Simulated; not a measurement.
The system is Ti2Te2P.

```
Te Ti P
1.0
     1.82518    1.05377    9.94446
    -1.82518    1.05377    9.94446
     0.00000   -2.10754    9.94446
Te Ti P
2 2 1
Direct
  0.77175 0.77175 0.77175
  0.22825 0.22825 0.22825
  0.37784 0.37784 0.37784
  0.62216 0.62216 0.62216
  0.00000 0.00000 0.00000
```

The cell is a database's computed one.

Base run:

| Quantity | Value |
| --- | --- |
| Program | unnamed code |
| Functional | PBEsol |
| Potentials or basis | built-in PAW |
| Cutoff | 420 eV |
| Density cutoff | 1680 eV |
| k mesh | 6 × 6 × 6 |
| Occupations | fermi-dirac, width 0.05 eV |
| Spin | no spin polarisation |
| Hubbard terms | Ti d U = 5 eV |

Its results: band gap on the k mesh none (metal or under the smearing width); pressure 0.8 GPa; largest force 0.214 eV/Å.

Problem. After a change of settings the same cell gave: band gap on the k mesh none (metal or under the smearing width); pressure 1.9 GPa; largest force 0.312 eV/Å. Which change was it?
A. k mesh from 6 × 6 × 6 to 8 × 8 × 8; hubbard terms from Ti d U = 5 eV to none; hubbard projectors from ortho-atomic (the default) to none
B. hubbard terms from Ti d U = 5 eV to none; hubbard projectors from ortho-atomic (the default) to none
C. hubbard terms from Ti d U = 5 eV to Ti d U = 8 eV
D. hubbard terms from Ti d U = 5 eV to Ti d U = 6 eV

Solution. D.

Caveats: U without spin polarisation on a metal has little footing; the PAW data sets come from PBE, with cores solved anew for the run's functional, which leaves a small shift of forces and pressure; the U is typed as a test and isn't derived for this compound.

Not every run made on this cell is shown here.

Wall time of the runs with 5 atoms in the input: PBEsol+U single point (6 runs), 8.7 to 14 s each on 2 threads; PBEsol band structure (2 runs), 16 to 32 s each on 1 to 2 threads. They ran on Arm Neoverse V1 or Intel Xeon at 2.3 GHz. Launch command of the longest: `dft run input.yaml --threads 1 --pin off --max-ram 3584MiB --backend cpu --events-out ev --progress --plain --runs-dir out`. This isn't a like-for-like benchmark. The hosts were shared with other jobs. The program was a development build.
